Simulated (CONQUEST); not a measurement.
LaSb under changes of volume

One of the cells (34.170 Å³/atom); the others are scaled copies at fixed shape and fractional positions:

```
La Sb
1.0
     4.58912    0.00000    0.00000
     0.00000    4.58912    0.00000
     0.00000    0.00000    6.49000
La Sb
2 2
Direct
  0.00000 0.00000 0.00000
  0.50000 0.50000 0.50000
  0.00000 0.00000 0.50000
  0.50000 0.50000 0.00000
```

```yaml
Program: CONQUEST 1.3
Functional: PBE
Potentials_or_basis: PseudoDojo NC PBE, DZP, grid of 48 × 48 × 64 points
k_mesh: 6 × 6 × 4
Occupations: fermi-dirac, width 0.05 eV
Spin: no spin polarisation
```

```tsv
volume (Å³/atom)	energy over the lowest point (meV/atom)	pressure (GPa)
32.120	?	?
32.803	37.35	4.8
33.487	20.03	3.4
34.170	8.22	2.2
34.853	1.55	0.9
35.537	0.00	-0.2
36.220	2.68	-0.9
```

What does the run at 32.120 Å³/atom give?

Energy over the lowest point 60.80 meV/atom; pressure 6.2 GPa.

Worked out: A Birch-Murnaghan fit of order 3 (a polynomial in V^(-2/3)) to the other rows has its minimum at 35.45 Å³/atom with B0 = V·E''(V) = 56 GPa (rough, since the energies scatter). It gives 60.68 meV/atom at 32.120 Å³/atom, against the run's 60.80, and -dE/dV = 6.2 GPa, against 6.2.

Energies are extrapolated to zero smearing.

Caveats: the basis of atomic orbitals isn't converged, which shifts pressures, moduli and gaps; the run breaks the cell's symmetry a little (some runs).

Time and hardware: 6 timed runs behind this (PBE equation of state) needed 42 to 60 s of wall time each (median 49 s), on one thread of AMD EPYC 9R45 (Zen 5). Launch command: `Conquest`. The hosts were shared with other jobs.
